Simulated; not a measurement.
Runs of the program on LuAs. The structure is cubic, space group Fm-3m (No. 225). The conventional cell has a = 5.676 Å, b = 5.676 Å, c = 5.676 Å, α = 90.00°, β = 90.00°, γ = 90.00°. Around Lu (site symmetry m-3m) lie 6 As at 2.84 Å. As (site symmetry m-3m) is surrounded by 6 Lu at 2.84 Å. The cell is a database's computed one.

```tsv
task	level	spin	k mesh	cutoff (eV)	smearing	q mesh	points for each segment of the path	driver	delta	method	gap on the mesh (eV)	pressure (GPa)
phonons	PBEsol	off	6 × 6 × 6	420	fermi-dirac 0.05 eV	2 × 2 × 2	8	-	-	-	none	-
phonons	r2SCAN+rVV10	off	6 × 6 × 6	500	fermi-dirac 0.15 eV	-	-	calculator	0.01	fd	none	(a)
electrostatic potential	BLYP+D3(BJ)-ATM	SOC, no magnetisation	8 × 8 × 8	420	fermi-dirac 0.15 eV	-	-	-	-	-	none	-2.4
elastic constants	PBEsol	off	6 × 6 × 6	420	fermi-dirac 0.05 eV	-	-	-	-	-	none	-2.7
electrostatic potential	BLYP+D3(BJ)+ATM	SOC, no magnetisation	8 × 8 × 8	420	fermi-dirac 0.15 eV	-	-	chain	-	-	none	-2.4
```

Alike in all rows: potentials or basis built-in PAW; cell as given.

Fill in the values left out.

(a) -1.1.

Caveats: the PAW data sets come from PBE, with cores solved anew for the run's functional, which leaves a small shift of forces and pressure (some runs); pairwise dispersion overbinds metals, which lowers pressure and volume (some runs); the PAW data sets were made with another functional, which shifts forces and pressure a little (some runs); elastic constants of metals need much finer meshes, so these are rough (some runs); the potentials were made for another functional, which shifts forces and pressure (some runs).

A k mesh can miss the band edges, and rows without SOC leave out spin-orbit coupling on As, Lu.

A gap of «none» marks a metal or a gap under the smearing width.

Runs at the PBE level aren't shown here.

Run times: 5 timed runs behind this took 3.6 to 53 s of wall time each (median 5.6 s), on 2 threads of AMD EPYC 9B45 (Zen 5) or Intel Xeon Platinum 8488C (Sapphire Rapids). For example: PBEsol elastic-constant run (2 atoms), 5.6 s; PBEsol phonon run, 21 s. The times give a sense of scale, and aren't a controlled comparison. The hosts were shared with other jobs. The program was a development build.
